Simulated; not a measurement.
## Deforming NbRu

```xyz
2
Lattice="3.0000 0.0000 0.0000 0.0000 3.0000 0.0000 0.0000 0.0000 3.3800" Properties=species:S:1:pos:R:3 pbc="T T T"
Nb    0.0000    0.0000    0.0000
Ru    1.5000    1.5000    1.6900
```

Atoms are numbered in the order listed.

The cell is COD entry 1538200, as deposited and not checked against the literature; nothing was relaxed.

Spin polarisation is left out, and whether a magnetic state lies lower isn't shown here.

All numbers below come from DFT, PBEsol, PAW with the program's default frozen-core files, scalar-relativistic.

Settings: a Γ-centred 11×11×10 k mesh, Fermi–Dirac smearing of 0.05 eV, cutoff 420 eV, no spin polarisation; the PAW files were made with PBE, and the program remakes their frozen cores for this functional.

The unchanged cell is at 4.61 GPa.

In a metal, stresses and small energies carry noise from the k mesh.

x, y and z are the Cartesian axes of the cell as listed; fractional coordinates follow a strain, and an engineering shear is twice the off-diagonal strain component.

One change gave: energy change +0.9 meV/atom; stress change (xx, yy, zz, yz, xz, xy) 0.01, 0.01, 0.13, 0.61, 0.61, 0.61 GPa, compression positive. Which change was it?
A. equal xy, yz and zx engineering shear strains of -1 %
B. equal xy, yz and zx engineering shear strains of +1 %
C. equal xy, yz and zx engineering shear strains of -2 %
D. equal xy, yz and zx engineering shear strains of +2 %

A. For equal xy, yz and zx engineering shear strains of -2 %: energy change +3.6 meV/atom; stress change (xx, yy, zz, yz, xz, xy) 0.08, 0.08, 0.48, 1.21, 1.21, 1.20 GPa, compression positive. For equal xy, yz and zx engineering shear strains of +1 %: energy change +0.9 meV/atom; stress change (xx, yy, zz, yz, xz, xy) 0.02, 0.02, 0.11, -0.60, -0.60, -0.59 GPa, compression positive. For equal xy, yz and zx engineering shear strains of +2 %: energy change +3.4 meV/atom; stress change (xx, yy, zz, yz, xz, xy) 0.11, 0.11, 0.35, -1.13, -1.13, -1.11 GPa, compression positive.

Cost: 5 timed runs behind this (inputs of 2 atoms) needed 8.7 to 12 s of wall time each (median 12 s), on one thread of Arm Neoverse V2 or Intel Xeon 6975P-C (Granite Rapids). Launch command: `dft run input.yaml --threads 1 --pin off --max-ram 3072MiB --backend cpu --events-out ev --progress --plain --runs-dir out`. The hosts were shared with other jobs. The program was a development build.
